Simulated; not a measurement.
SnS: the effect of functional

SnS:

```
CELL_PARAMETERS angstrom
0.00000 2.90000 2.90000
2.90000 0.00000 2.90000
2.90000 2.90000 0.00000
ATOMIC_POSITIONS crystal
Sn 0.50000 0.50000 0.50000
S 0.00000 0.00000 0.00000
```

Measurements of this composition are mostly on another form, of space group No. 62.

Alike in all runs:

| Property | Result |
| --- | --- |
| Program | unnamed code |
| Task | band structure |
| Potentials or basis | all-electron LAPW, scalar-relativistic |
| Basis error allowed | 0.001 eV/atom |
| k mesh | 8 × 8 × 8 |
| Occupations | fermi-dirac, width 0.05 eV |
| Spin | no spin polarisation |

```tsv
functional	cutoff	pressure (GPa)
LDA	182 eV (chosen from the basis error)	-3.4
PBEsol	181 eV (chosen from the basis error)	?
r2SCAN	181 eV (chosen from the basis error)	0.2
```

Question: What does the run with functional PBEsol give?

Answer: Pressure -1.8 GPa.

Runs at the PBE level aren't shown here.

Wall-clock times with 2 atoms in the input: LDA band structure, 8.5 s; PBEsol band structure, 8.7 s; r2SCAN band structure, 10 s. They ran on one thread of Arm Neoverse V2. This isn't a like-for-like benchmark. The hosts were shared, and the program was a development build.
